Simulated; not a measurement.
## How the vibrations of Ti change with volume

Method: DFT PBE, scalar-relativistic, plane waves, PAW. Settings: 420 eV plane-wave cutoff, Γ-centred 20×20×20 mesh, Fermi-Dirac smearing of 0.15 eV. No spin polarisation. Phonons by linear response, acoustic sum rule imposed.

The cell, relaxed at this level:
```yaml
crystal:
  lattice:
    - [0.00000, 2.06009, 2.06009]
    - [2.06009, 0.00000, 2.06009]
    - [2.06009, 2.06009, 0.00000]
  atoms:
    - { symbol: Ti, position: [0.00000, 0.00000, 0.00000] }
```

In a metal, frequencies depend on the k mesh and the smearing, soft modes most.

Cells at 0.98 and 1.02 times the equilibrium volume were relaxed in shape and atoms as far as symmetry leaves them free; γ = −d ln ν / d ln V, modes matched by rank. Linear response on a 2×2×2 q mesh; q in fractions of the reciprocal vectors.

Question: Give the frequencies (cm⁻¹) at the three volumes and the mode Grüneisen parameters.

Answer:
```
               q  0.98 V    V  1.02 V      γ  degeneracy
 0.00 0.00 -0.50      94   95      95  -0.22           2
 0.00 0.00 -0.50     190  179     167   3.30           1
0.00 -0.50 -0.50     188  185     182   0.80           2
0.00 -0.50 -0.50     219  207     195   2.96           1
```

Question: What pressures hold the two strained cells, and what bulk modulus follows?

Answer: 2.20 GPa at 0.98 V and -2.02 GPa at 1.02 V, so B = −dP/d ln V ≈ 106 GPa.

This fcc form isn't the element's structure at ambient conditions.

Cost: 6 runs of about 4.8 core-minutes in all, on Intel Xeon Platinum 8259CL (Skylake/Cascade Lake) (shared hosts).